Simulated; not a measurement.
# Sn2Pt under changes of volume

One of the cells (22.102 Å³/atom); the others are scaled copies at fixed shape and fractional positions:

```xyz
3
Lattice="0.0000 3.2125 3.2125 3.2125 0.0000 3.2125 3.2125 3.2125 0.0000" Properties=species:S:1:pos:R:3 pbc="T T T"
Pt    0.0000    0.0000    0.0000
Sn    4.8187    4.8187    4.8187
Sn    1.6062    1.6062    1.6062
```

- Program: an electronic-structure code
- Functional: PBE
- Potentials or basis: built-in PAW
- Cutoff: 420 eV (not typed: the program's choice for these potentials)
- k mesh: 7 × 7 × 7
- Occupations: fermi-dirac, width 0.05 eV
- Spin: no spin polarisation

| volume (Å³/atom) | energy over the lowest point (meV/atom) | pressure (GPa) |
| --- | --- | --- |
| 20.776 | 114.87 | 15.6 |
| 21.218 | 76.40 | 12.2 |
| 21.660 | ? | ? |
| 22.102 | 25.19 | 6.5 |
| 22.544 | 10.66 | 4.1 |
| 22.986 | 2.51 | 2.0 |
| 23.428 | 0.00 | 0.0 |

Question: What does the run at 21.660 Å³/atom give?

Answer: Energy over the lowest point 46.80 meV/atom; pressure 9.2 GPa.

Worked out: A Birch-Murnaghan fit of order 3 (a polynomial in V^(-2/3)) to the other rows has its minimum at 23.42 Å³/atom with B0 = V·E''(V) = 98 GPa and B' = 4.9. It gives 46.82 meV/atom at 21.660 Å³/atom, against the run's 46.80, and -dE/dV = 9.2 GPa, against 9.2.

Energies are extrapolated to zero smearing.

Timing: 7 timed runs behind this (PBE single point; inputs of 3 atoms) needed 1 to 1.6 s of wall time each (median 1.1 s), on 2 threads of Arm Neoverse V2. Launch command: `dft run input.yaml --threads 2 --pin off --max-ram 5632MiB --backend cpu --events-out ev --progress --plain --runs-dir out`. The hosts were shared with other jobs. The program was a development build.
